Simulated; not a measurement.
Crystal: LaGe3Ir.

```
Ir La Ge
1.0
    -2.22362    2.22362    5.05176
     2.22362   -2.22362    5.05176
     2.22362    2.22362   -5.05176
Ir La Ge
1 1 3
Direct
  0.23877 0.23877 0.00000
  0.57853 0.57853 0.00000
  0.00049 0.00049 0.00000
  0.84263 0.34263 0.50000
  0.34263 0.84263 0.50000
```

The cell is a database's computed one.

- Program: an electronic-structure code
- Task: relaxation of cell and atoms
- Functional: RPBE
- Potentials or basis: built-in PAW
- Cutoff: 420 eV (not typed: the program's choice for these potentials)
- k mesh: 8 × 8 × 8
- Occupations: fermi-dirac, width 0.05 eV
- Spin: no spin polarisation

At the start: volume 19.98 Å³/atom.

Where does the relaxation end?

It ends after 5 steps and the volume is 20.79 Å³/atom (+4.1 %); space group I4mm (No. 107, to 0.05 Å).

Step by step:
```
step  energy change (eV)  largest force (eV/Å)  volume (Å³)
   1              0.0000                0.1403        99.91
   2             -0.0399                0.0815       106.00
   3             -0.0527                0.0095       104.10
   4             -0.0528                0.0017       103.97
   5             -0.0537                0.0017       103.97
```

Final structure:
```
Ir La Ge
1.0
    -2.25105    2.25105    5.12941
     2.25105   -2.25105    5.12941
     2.25105    2.25105   -5.12941
Ir La Ge
1 1 3
Direct
  0.23870 0.23870 0.00000
  0.57806 0.57806 0.00000
  0.00137 0.00137 0.00000
  0.84245 0.34245 0.50000
  0.34245 0.84245 0.50000
```

Caveat: the plane-wave basis is chosen anew once the cell has moved, so the energies of steps on either side of that aren't comparable; the PAW data sets come from PBE, with cores solved anew for the run's functional, which leaves a small shift of forces and pressure.

A run of the RPBE cell relaxation behind this (5 atoms in its input) needed 2.4 min (wall time) on one thread of Intel Xeon at 2.3 GHz, with a peak memory of 0.6 GiB. Command: `dft run input.yaml --threads 1 --pin off --max-ram 3584MiB --backend cpu --events-out ev --progress --plain --runs-dir out`. The host was shared, and the program was a development build.
